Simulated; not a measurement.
# InF3: the cost of one run

Code: an electronic-structure code. Linear response, PAW datasets, plane waves. (Simulation; spin polarisation is off.)

**1. The structure to begin with**

The cell was relaxed beforehand with PBEsol.

Space group R-3c (No. 167), trigonal; a = 5.419 Å, c = 14.461 Å in the conventional setting, 15.32 Å³ an atom. In has 6 F at 2.08 Å; F has 2 In at 2.08 Å.

As a file:

```cif
data_structure
_symmetry_space_group_name_H-M 'R-3c:H'
_symmetry_Int_Tables_number 167
_cell_length_a 5.4186
_cell_length_b 5.4186
_cell_length_c 14.4614
_cell_angle_alpha 90.000
_cell_angle_beta 90.000
_cell_angle_gamma 120.000
_cell_volume 367.72
loop_
_atom_site_label
_atom_site_type_symbol
_atom_site_symmetry_multiplicity
_atom_site_Wyckoff_symbol
_atom_site_fract_x
_atom_site_fract_y
_atom_site_fract_z
_atom_site_occupancy
In1 In 6 b 0.00000 0.00000 0.00000 1
F1 F 18 e 0.62067 0.00000 0.25000 1
```

**2. Phonons at Γ with PBEsol**

Contents of input.yaml:

```yaml
crystal:
  lattice:
    - [2.7093229556, 1.5642283377, 4.8204560054]
    - [-2.7093229556, 1.5642283377, 4.8204560054]
    - [0.0, -3.1284566754, 4.8204560054]
  atoms:
    - { symbol: In, position: [0.0, 0.0, 0.0] }
    - { symbol: In, position: [0.5, 0.5, 0.5] }
    - { symbol: F, position: [0.8706738527, 0.6293261473, 0.25] }
    - { symbol: F, position: [0.25, 0.8706738527, 0.6293261473] }
    - { symbol: F, position: [0.6293261473, 0.25, 0.8706738527] }
    - { symbol: F, position: [0.1293261473, 0.3706738527, 0.75] }
    - { symbol: F, position: [0.75, 0.1293261473, 0.3706738527] }
    - { symbol: F, position: [0.3706738527, 0.75, 0.1293261473] }
kpoints:
  mp_grid: { grid: [6, 6, 6] }
hamiltonian:
  xc: pbesol
scf:
  occupations: { method: fixed }
phonons:
  method: dfpt
  dielectric: true
  qpoints: [[0, 0, 0]]
  rigid_motions: translations
```

On the command line:

```
dft run input.yaml --threads 4 --pin off --max-ram 7372MiB --backend cpu --events-out ev --progress --plain --runs-dir out
```

Q: Estimate wall time and peak memory on 4 threads of Arm Neoverse V1, shared host.

About 3.2 min, with a peak of 2.5 GiB.
